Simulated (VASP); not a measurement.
# TlBr (Fm-3m) in VASP: equation of state

Aim: energy against volume of TlBr in PBE, for its equilibrium volume and stiffness.

Program: VASP 6.6.1. These are calculated values, not measurements. Logs are shortened: lines on timing, memory, paths and dates and some standing lists are left out, and cuts for length are marked.

**1. The structure**

It takes space group Fm-3m (No. 225, cubic). The conventional cell has a = 6.684 Å, b = 6.684 Å, c = 6.684 Å, α = 90.00°, β = 90.00°, γ = 90.00°. Tl (site symmetry m-3m) is surrounded by 6 Br at 3.34 Å. Br (site symmetry m-3m) has 6 Tl at 3.34 Å as nearest neighbours.

The cell comes from a database or a generator and needn't be the stable form of this composition.

**2. Equation of state, PBE, 35.09 Å³/atom (volume scaled by 0.94)**

INCAR

```
SYSTEM = TlBr
PREC     = Accurate       ! precision mode
ENCUT    = 520            ! plane-wave cutoff, eV
EDIFF    = 1E-7           ! SCF threshold, eV
ISMEAR   = -1             ! smearing method
SIGMA    = 0.05           ! smearing width, eV
LREAL    = .FALSE.        ! projectors in reciprocal space
LASPH    = .TRUE.         ! aspherical terms in the spheres
NELM     = 100            ! most SCF steps
ALGO     = Normal         ! electronic algorithm
ISIF     = 2              ! what is computed and relaxed
LWAVE    = .FALSE.        ! write WAVECAR
LCHARG   = .FALSE.        ! write CHGCAR
GGA      = PE             ! functional
NBANDS   = 17             ! bands
```

KPOINTS

```
Automatic mesh
0
G
  7 7 7
  0 0 0
```

POSCAR

```
TlBr
1.0
    0.0000000000      3.2738176863      3.2738176863
    3.2738176863      0.0000000000      3.2738176863
    3.2738176863      3.2738176863      0.0000000000
Tl Br
1 1
Direct
    0.0000000000      0.0000000000      0.0000000000
    0.5000000000      0.5000000000      0.5000000000
```

Potentials or basis: VASP PAW PBE potentials, release 64 (Tl_d, Br).

Started as:

```sh
$ cat potpaw_PBE.64/Tl_d/POTCAR potpaw_PBE.64/Br/POTCAR > POTCAR
$ mpirun -np 1 vasp_std > vasp.out
```

OUTCAR:

```text
SYSTEM = TlBr
   PREC = Accurate
   ENCUT = 520
   EDIFF = 1E-7
   ISMEAR = -1
   LREAL = .FALSE.
   LASPH = .TRUE.
   NELM = 100
   ISIF = 2
   GGA = PE

 ion  position               nearest neighbor table
   1  0.000  0.000  0.000-   2 3.27   2 3.27   2 3.27   2 3.27   2 3.27   2 3.27
   2  0.500  0.500  0.500-   1 3.27   1 3.27   1 3.27   1 3.27   1 3.27   1 3.27

  LATTYP: Found a face centered cubic cell.
 ALAT       =     6.5476353726

  Lattice vectors:

 A1 = (   0.0000000000,   3.2738176863,   3.2738176863)
 A2 = (   3.2738176863,   0.0000000000,   3.2738176863)
 A3 = (   3.2738176863,   3.2738176863,   0.0000000000)

Analysis of symmetry for initial positions (statically):
=====================================================================
 Subroutine PRICEL returns:
 Original cell was already a primitive cell.

 Routine SETGRP: Setting up the symmetry group for a
 face centered cubic supercell.

 Subroutine GETGRP returns: Found 48 space group operations
 (whereof 48 operations were pure point group operations)
 out of a pool of 48 trial point group operations.

The static configuration has the point symmetry O_h .

Analysis of symmetry for dynamics (positions and initial velocities):
=====================================================================
 Subroutine PRICEL returns:
 Original cell was already a primitive cell.

 Routine SETGRP: Setting up the symmetry group for a
 face centered cubic supercell.

 Subroutine GETGRP returns: Found 48 space group operations
 (whereof 48 operations were pure point group operations)
 out of a pool of 48 trial point group operations.

The dynamic configuration has the point symmetry O_h .

 Subroutine INISYM returns: Found 48 space group operations
 (whereof 48 operations are pure point group operations),
 and found     1 'primitive' translations

----------------------------------------------------------------------------------------

                                     Primitive cell

  volume of cell :      70.1768

  direct lattice vectors                    reciprocal lattice vectors
     0.000000000  3.273817686  3.273817686    -0.152726892  0.152726892  0.152726892
     3.273817686  0.000000000  3.273817686     0.152726892 -0.152726892  0.152726892
     3.273817686  3.273817686  0.000000000     0.152726892  0.152726892 -0.152726892

  length of vectors
     4.629877373  4.629877373  4.629877373     0.264530737  0.264530737  0.264530737

  position of ions in fractional coordinates (direct lattice)
     0.000000000  0.000000000  0.000000000
     0.500000000  0.500000000  0.500000000

  ion indices of the primitive-cell ions
   primitive index   ion index
                 1           1
                 2           2

----------------------------------------------------------------------------------------

 KPOINTS: Automatic mesh

Automatic generation of k-mesh.
 Grid dimensions read from file:
 generate k-points for:    7    7    7

 Generating k-lattice:

  Cartesian coordinates                     Fractional coordinates (reciprocal lattice)
    -0.021818127  0.021818127  0.021818127     0.142857143  0.000000000  0.000000000
     0.021818127 -0.021818127  0.021818127     0.000000000  0.142857143  0.000000000
     0.021818127  0.021818127 -0.021818127     0.000000000  0.000000000  0.142857143

  Length of vectors
     0.037790105  0.037790105  0.037790105

  Shift w.r.t. Gamma in fractional coordinates (k-lattice)
     0.000000000  0.000000000  0.000000000

 Subroutine IBZKPT returns following result:
 ===========================================

 Found     20 irreducible k-points:

 Following reciprocal coordinates:
            Coordinates               Weight
  0.000000  0.000000  0.000000      1.000000
  0.142857  0.000000  0.000000      8.000000
  0.285714  0.000000  0.000000      8.000000
  0.428571  0.000000  0.000000      8.000000
  0.142857  0.142857  0.000000      6.000000
  0.285714  0.142857  0.000000     24.000000
[... 12 lines left out ...]
 -0.428571  0.428571  0.142857     24.000000
 -0.285714  0.428571  0.142857     24.000000
   k-points           NKPTS =     20   k-points in BZ     NKDIM =     20   number of bands    NBANDS=     17
   number of dos      NEDOS =    301   number of ions     NIONS =      2
   total plane-waves  NPLWV =  46656
   dimension x,y,z NGX =    36 NGY =   36 NGZ =   36
   dimension x,y,z NGXF=    72 NGYF=   72 NGZF=   72
   ions per type =               1   1
   NGX,Y,Z   is equivalent  to a cutoff of  12.93, 12.93, 12.93 a.u.
   NGXF,Y,Z  is equivalent  to a cutoff of  25.85, 25.85, 25.85 a.u.
 SYSTEM =  TlBr
   PREC   = accura    normal or accurate (medium, high low for compatibility)
   ISTART =      0    job   : 0-new  1-cont  2-samecut
   ICHARG =      2    charge: 1-file 2-atom 10-const
   ISPIN  =      1    spin polarized calculation?
   LNONCOLLINEAR =      F non collinear calculations
   LSORBIT =      F    spin-orbit coupling
   LASPH  =      T    aspherical Exc in radial PAW
   ENCUT  =  520.0 eV  38.22 Ry    6.18 a.u.   8.61  8.61  8.61*2*pi/ulx,y,z
   NELM   =    100;   NELMIN=  2; NELMDL= -5     # of ELM steps
   EDIFF  = 0.1E-06   stopping-criterion for ELM
   LREAL  =      F    real-space projection
   EDIFFG = 0.1E-05   stopping-criterion for IOM
   NSW    =      0    number of steps for IOM
   IBRION =     -1    ionic relax: 0-MD 1-quasi-New 2-CG
   NFREE  =      0    steps in history (QN), initial steepest desc. (CG)
   ISIF   =      2    stress and relaxation
   ISYM   =      2    0-nonsym 1-usesym 2-fastsym
   POTIM  = 0.5000    time-step for ionic-motion
   TEBEG  =    0.0;   TEEND  =   0.0 temperature during run
   PSTRESS=    0.0 pullay stress
   NELECT =      20.0000    total number of electrons
   NUPDOWN=      -1.0000    fix difference up-down
   EMIN   =  10.00;   EMAX   =-10.00  energy-range for DOS
   EFERMI =   0.00;   METHOD = LEGACY
   ISMEAR =    -1;   SIGMA  =   0.05  broadening in eV -4-tet -1-fermi 0-gaus
   EFERMI_NEDOS =   21; number of points for ismear=-14 and -15
   IALGO  =     38    algorithm
   IMIX   =      4    mixing-type and parameters
     AMIX     =   0.40;   BMIX     =  1.00
     AMIX_MAG =   1.60;   BMIX_MAG =  1.00
  volume/ion in A,a.u.               =      35.09       236.79
  Fermi-wavevector in a.u.,A,eV,Ry     =   1.077342  2.035882 15.791823  1.160666
  Thomas-Fermi vector in A             =   2.213251
   LORBIT       =      0    0 simple, 1 ext, 2 COOP (PROOUT), +10 PAW based schemes
   GGA     = PE    functional components
   LHFCALC =     F    Hartree Fock is set to
   AEXX    =    0.0000 exact exchange contribution
   IVDW    =     0    specifies the selected vdW correction
   LEPSILON=     F    determine dielectric tensor
   LRPA    =     F    only Hartree local field effects (RPA)
 non-spin polarized calculation
  energy-cutoff  :      520.00
  volume of cell :       70.18
 maximum number of plane-waves:      1917
   NGX = 17   NGY = 17   NGZ = 17

 number of electron      19.9999997 magnetization

 Free energy of the ion-electron system (eV)
  ---------------------------------------------------
  ext. energy  EPLUGINS =         0.00000000
  ---------------------------------------------------
  free energy    TOTEN  =        -5.59127332 eV

  energy without entropy =       -5.59127332  energy(sigma->0) =       -5.59127332

 E-fermi :   2.9022     XC(G=0):  -8.3044

 val. band max:        1.8455071315   @ k =   0.4286   0.0000   0.0000
 cond. band min:       4.0999868122   @ k =   0.4286   0.0000   0.0000
 fundamental gap:      2.2544796807
 Fermi energy:         2.9021768375

 k-point     1 :       0.0000    0.0000    0.0000
  band No.  band energies     occupation
      1     -12.1972      2.00000
      2      -8.1608      2.00000
      3      -8.1608      2.00000
      4      -8.1608      2.00000
      5      -8.1530      2.00000
      6      -8.1530      2.00000
[... 9 lines left out ...]
     16       9.9730      0.00000
     17      10.8910      0.00000

 k-point     2 :       0.1429    0.0000    0.0000
  band No.  band energies     occupation
      1     -12.1628      2.00000
      2      -8.1628      2.00000
      3      -8.1628      2.00000
      4      -8.1608      2.00000
      5      -8.1520      2.00000
      6      -8.1520      2.00000
[... 9 lines left out ...]
     16      10.3554      0.00000
     17      12.2110      0.00000

 k-point     3 :       0.2857    0.0000    0.0000
  band No.  band energies     occupation
      1     -12.0833      2.00000
      2      -8.1800      2.00000
      3      -8.1800      2.00000
      4      -8.1618      2.00000
      5      -8.1369      2.00000
      6      -8.1369      2.00000
[... 9 lines left out ...]
     16      11.2539      0.00000
     17      13.9410      0.00000

 k-point     4 :       0.4286    0.0000    0.0000
  band No.  band energies     occupation
      1     -12.0172      2.00000
      2      -8.1941      2.00000
      3      -8.1941      2.00000
      4      -8.1637      2.00000
      5      -8.1244      2.00000
      6      -8.1244      2.00000
[... 9 lines left out ...]
     16      12.5251      0.00000
     17      13.1268      0.00000
[... 263 lines left out ...]
      1     -12.0155      2.00000
      2      -8.1748      2.00000
      3      -8.1555      2.00000
      4      -8.1480      2.00000
      5      -8.1209      2.00000
      6      -8.0993      2.00000
[... 9 lines left out ...]
     16      13.1091      0.00000
     17      13.8841      0.00000

 k-point    19 :      -0.4286    0.4286    0.1429
  band No.  band energies     occupation
      1     -12.0232      2.00000
      2      -8.1696      2.00000
      3      -8.1519      2.00000
      4      -8.1262      2.00000
      5      -8.1131      2.00000
      6      -8.0590      2.00000
[... 9 lines left out ...]
     16      13.5953      0.00000
     17      14.5089      0.00000

 k-point    20 :      -0.2857    0.4286    0.1429
  band No.  band energies     occupation
      1     -12.0120      2.00000
      2      -8.1656      2.00000
      3      -8.1551      2.00000
      4      -8.1405      2.00000
      5      -8.1132      2.00000
      6      -8.0613      2.00000
[... 9 lines left out ...]
     16      14.0100      0.00000
     17      14.1878      0.00000

------------------------ aborting loop because EDIFF is reached ----------------------------------------

  FORCE on cell =-STRESS in cart. coord.  units (eV):
  Direction    XX          YY          ZZ          XY          YZ          ZX
  --------------------------------------------------------------------------------------
  -------------------------------------------------------------------------------------
  Total        0.9143419      0.9143419      0.9143419     -0.0000000     -0.0000000      0.0000000
  in kB       20.8749633     20.8749633     20.8749633     -0.0000000     -0.0000000      0.0000000
  external PRESSURE =      20.8749633 kB  Pullay stress =       0.0000000 kB

 VOLUME and BASIS-vectors are now :
 -----------------------------------------------------------------------------
  energy-cutoff  :      520.00
  volume of cell :       70.18
      direct lattice vectors                 reciprocal lattice vectors
     0.000000000  3.273817686  3.273817686    -0.152726892  0.152726892  0.152726892
     3.273817686  0.000000000  3.273817686     0.152726892 -0.152726892  0.152726892
     3.273817686  3.273817686  0.000000000     0.152726892  0.152726892 -0.152726892

 POSITION                                       TOTAL-FORCE (eV/Angst)
 -----------------------------------------------------------------------------------
      0.00000      0.00000      0.00000        -0.000000     -0.000000     -0.000000
      3.27382      3.27382      3.27382         0.000000      0.000000      0.000000
 -----------------------------------------------------------------------------------
    total drift:                                0.000000      0.000000      0.000000

  FREE ENERGIE OF THE ION-ELECTRON SYSTEM (eV)
  ---------------------------------------------------
  free  energy   TOTEN  =        -5.5912733210 eV

  energy  without entropy=       -5.5912733209  energy(sigma->0) =       -5.59127332
```

Run time: 18 s. Hardware: 1 thread of Intel Xeon 6975P-C (Granite Rapids), shared host; peak memory 0.19 GiB.

Results:

- Free energy: -5.5913 eV
- Pressure: 2.1 GPa
- Band gap on the k mesh: 2.25 eV, direct

Caveat: spin-orbit coupling is left out, which as a rule narrows the gap of such compounds by several tenths of an eV; an odd mesh through Γ misses points on the zone boundary, where band edges often lie.

(Part 1 of 2 ends here.)
